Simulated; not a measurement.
# LaS: band structure with PBEsol

LaS:

```xyz
2
Lattice="0.0000 2.9270 2.9270 2.9270 0.0000 2.9270 2.9270 2.9270 0.0000" Properties=species:S:1:pos:R:3 pbc="T T T"
La    0.0000    0.0000    0.0000
S     2.9270    2.9270    2.9270
```

- Program: an electronic-structure code
- Task: band structure
- Functional: PBEsol
- Potentials or basis: all-electron LAPW, non-relativistic
- Cutoff: 166 eV (chosen from the basis error)
- Basis error allowed: 0.001 eV/atom
- k mesh: 8 × 8 × 8
- Occupations: fermi-dirac, width 0.05 eV
- Spin: no spin polarisation

```
Pressure                : 0.3 GPa
Band gap along the path : none (metal or under the smearing width)
```

Levels at the corners of the path, in eV from the Fermi level:
```csv
point,band 19,band 20,band 21,band 22,band 23,band 24
Γ,-2.85,-2.85,-2.85,0.42,0.59,0.59
X,-2.94,-2.78,-2.78,-1.47,0.63,0.65
W,-4.18,-3.11,-3.11,0.23,0.23,0.68
K,-3.80,-3.52,-3.08,-0.30,0.58,0.59
Γ,-2.85,-2.85,-2.85,0.42,0.59,0.59
L,-5.04,-4.30,-4.30,0.42,0.53,0.53
U,-3.80,-3.52,-3.08,-0.30,0.58,0.59
W,-4.18,-3.11,-3.11,0.23,0.23,0.68
```

Run time: 5 s on 2 threads of Arm Neoverse V2 (shared host), peak memory 0.28 GiB.

Caveat: relativity is left out, which matters for the heavier elements; spin-orbit coupling is left out, which moves the levels of the heavy elements.
